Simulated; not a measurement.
# ZnCl2: computed DOS

Space group I-42d (No. 122). a = 5.398 Å, b = 5.398 Å, c = 10.330 Å, α = 90.00°, β = 90.00°, γ = 90.00°
```tsv
atom	site	symmetry	x	y	z
Zn	4a	-4..	0.0000	0.0000	0.0000
Cl	8d	.2.	0.2500	0.2500	0.1250
```

The runs use the primitive cell with vectors (-2.699, 2.699, 5.165), (2.699, -2.699, 5.165), (2.699, 2.699, -5.165) Å, to which the k mesh refers.

The cell is COD entry 1538449, as deposited and not checked against the literature; nothing was relaxed. Its inner coordinates are ideal values, not refined ones.

These are results of DFT, PBE, all-electron LAPW, scalar-relativistic, not measurements.

The runs use a Γ-centred 5×5×6 k mesh, Fermi–Dirac smearing of 0.03 eV, basis error target 0.5 meV/atom, no spin polarisation; this mesh doesn't keep the crystal's whole symmetry, which leaves small spurious terms.

States per eV and cell, averaged over 0.4 eV, from -5.4 to 4.0 eV, with energies (bin centres) from the valence-band top; empty bins are left out. The partial columns, the largest 4 alone, are projections on Löwdin-orthogonalised atomic shells (those that the program's projection atoms carry: the occupied ones and, for some elements, an empty d or f shell; other empty shells have no column), summed over atoms of an element. Weights on diffuse s and p shells depend on that basis and aren't pure angular character.

| E (eV) | total | Cl 3p | Zn 3d | Zn 4s | Cl 3s |
| --- | --- | --- | --- | --- | --- |
| -5.3 | 9.50 | 1.29 | 8.10 | 0.09 | 0.00 |
| -4.9 | 29.71 | 2.53 | 26.73 | 0.27 | 0.14 |
| -4.5 | 10.78 | 0.21 | 10.45 | 0.02 | 0.09 |
| -4.1 | 0.84 | 0.48 | 0.13 | 0.20 | 0.02 |
| -3.7 | 4.77 | 2.84 | 0.73 | 0.98 | 0.16 |
| -3.3 | 3.59 | 2.35 | 0.39 | 0.60 | 0.19 |
| -2.9 | 0.80 | 0.58 | 0.05 | 0.11 | 0.04 |
| -2.5 | 2.33 | 2.10 | 0.14 | 0.01 | 0.01 |
| -2.1 | 5.32 | 4.72 | 0.37 | 0.05 | 0.03 |
| -1.7 | 6.74 | 5.98 | 0.51 | 0.05 | 0.03 |
| -1.3 | 8.69 | 7.88 | 0.59 | 0.03 | 0.02 |
| -0.9 | 9.77 | 8.93 | 0.65 | 0.03 | 0.02 |
| -0.5 | 11.17 | 10.54 | 0.52 | 0.02 | 0.02 |
| -0.1 | 5.97 | 5.65 | 0.29 | 0.00 | 0.00 |
| 3.9 | 0.01 | 0.00 | 0.00 | 0.00 | 0.00 |

Question: Which of the resolved shells contributes most in the top eV of the valence band?

Answer: Cl 3p, with 94 % of all states there; Zn 3d follows with 5 %.

Question: Where is the centre of the filled Zn 3d states between -12 eV and the top of the filled states?

Answer: -4.64 eV from the valence-band top.

The run behind this (6 atoms in its input) took 1.9 min of wall time on 2 threads (processor not recorded). The program was a development build.
